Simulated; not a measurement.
## Ta2C: the effect of functional

The system is Ta2C.

```xyz
3
Lattice="3.1668 0.0000 0.0000 -1.5834 2.7425 0.0000 0.0000 0.0000 5.0434" Properties=species:S:1:pos:R:3 pbc="T T T"
Ta    1.5834    0.9142    3.7724
Ta    0.0000    1.8284    1.2710
C     0.0000    0.0000    0.0000
```

The cell isn't the ideal one: volume scaled by 1.06.

Alike in all runs:

| Item | Value |
| --- | --- |
| Program | unnamed code |
| Task | single point |
| Potentials or basis | all-electron LAPW, scalar-relativistic |
| Basis error allowed | 0.002 eV/atom |
| k mesh | 10 × 10 × 6 |
| Occupations | fermi-dirac, width 0.05 eV |
| Spin | no spin polarisation |

```csv
functional,cutoff,pressure (GPa),largest force (eV/Å)
LDA,303 eV (chosen from the basis error),-22.0,0.60
PBEsol,302 eV (chosen from the basis error),-17.3,0.46
r2SCAN,302 eV (chosen from the basis error),?,?
```

Q: What does the run with functional r2SCAN give?

A: Pressure -13.9 GPa; largest force 0.22 eV/Å.

Time and hardware: 3 timed runs behind this (inputs of 3 atoms) needed 25 to 33 s of wall time each, on 2 threads of Arm Neoverse V1 or Arm Neoverse V2. The hosts were shared with other jobs. The program was a development build.
